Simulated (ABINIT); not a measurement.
Crystal: CSO.

```
S O C
1.0
     2.60072   -3.62786    0.00000
     2.60072    3.62786    0.00000
    -0.93099    0.00000    4.14162
S O C
1 1 1
Cartesian
  0.6916 0.0000 4.1354
  3.6703 0.0000 1.8075
  2.7876 0.0000 1.0286
```

The cell comes from a database or a generator and needn't be the stable form of this composition.

Base run:

| Quantity | Value |
| --- | --- |
| Program | ABINIT 10.8.3 (patched build) |
| Functional | PBEsol |
| Potentials or basis | PseudoDojo NC SR PBEsol v0.4.1 standard |
| Cutoff | 1143 eV |
| k mesh | 7 × 7 × 7 |
| Occupations | fermi-dirac, width 0.05 eV |
| Spin | no spin polarisation |

Its results: band gap on the k mesh 4.90 eV, indirect (least direct gap 4.98 eV); pressure -0.7 GPa; largest force 1.077 eV/Å.

Task: The run is repeated on the same cell with these changes: functional from PBEsol to r2SCAN; potentials or basis from PseudoDojo NC SR PBEsol v0.4.1 standard to JTH PAW PBE v2.0; cutoff from 1143 eV to 762 eV. What comes out?

Result: Band gap on the k mesh 5.29 eV, indirect (least direct gap 5.37 eV); pressure -1.0 GPa; largest force 1.423 eV/Å.

Caveats: forces of over 1 eV/Å show positions far from the minimum, so gaps and moduli don't describe the material at rest (some runs); the atomic spheres overlap (some runs); the PAW data sets were made with another functional, which shifts forces and pressure a little (some runs).

Wall time of the runs with 3 atoms in the input: PBEsol band structure, 2.6 min; r2SCAN band structure, 3.9 min. They ran on 4 MPI ranks of Intel Xeon Platinum 8488C (Sapphire Rapids). Launch command: `mpirun --bind-to none -np 4 abinit run.abi > log 2>&1`. The times give a sense of scale, and aren't a controlled comparison. The hosts were shared with other jobs.
